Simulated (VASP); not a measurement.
Input of a VASP 6.6.1 run:

INCAR

```
ALGO = Normal
EDIFF = 1E-6
ENCUT = 520
GGA = PS
ICORELEVEL = 1
ISIF = 2
ISMEAR = 1
ISPIN = 2
LASPH = True
LCHARG = False
LMAXMIX = 4
LORBIT = 11
LREAL = False
LWAVE = False
MAGMOM = 0 0 2 2
NELM = 150
PREC = Accurate
SIGMA = 0.1
```

Contents of KPOINTS:

```
k-points
0
Gamma
  8 8 6
```

POSCAR

```
TePd
1.0
    4.1521000000      0.0000000000      0.0000000000
   -2.0760500000      3.5958240790      0.0000000000
    0.0000000000      0.0000000000      5.6719000000
Te Pd
2 2
Direct
    0.3333333333      0.6666666667      0.2500000000
    0.6666666667      0.3333333333      0.7500000000
    0.0000000000      0.0000000000      0.0000000000
    0.0000000000      0.0000000000      0.5000000000
```

Potentials or basis: VASP PAW PBE potentials, release 64 (Te, Pd).

Launch:

```sh
$ cat potpaw_PBE.64/Te/POTCAR potpaw_PBE.64/Pd/POTCAR > POTCAR
$ mpirun -np 1 vasp_std > vasp.out
```

Predict the band gap on the k mesh.

none (metal or under the smearing width).

Estimate the pressure.

-0.9 GPa.

Estimate the net moment.

0.00 μB per cell.

Stress tensor (GPa, compression positive):
```
-0.61  0.00  0.00
 0.00 -0.61  0.00
 0.00  0.00 -1.49
```

Caveat: the PAW data sets were made with another functional, which shifts forces and pressure a little. Spin-orbit coupling is left out, which matters for the levels of Te.

The VASP run behind this (4 atoms in its input) needed 51 s of wall time on one MPI rank of Intel Xeon 6975P-C (Granite Rapids). The host was shared with other jobs, which can slow a run.
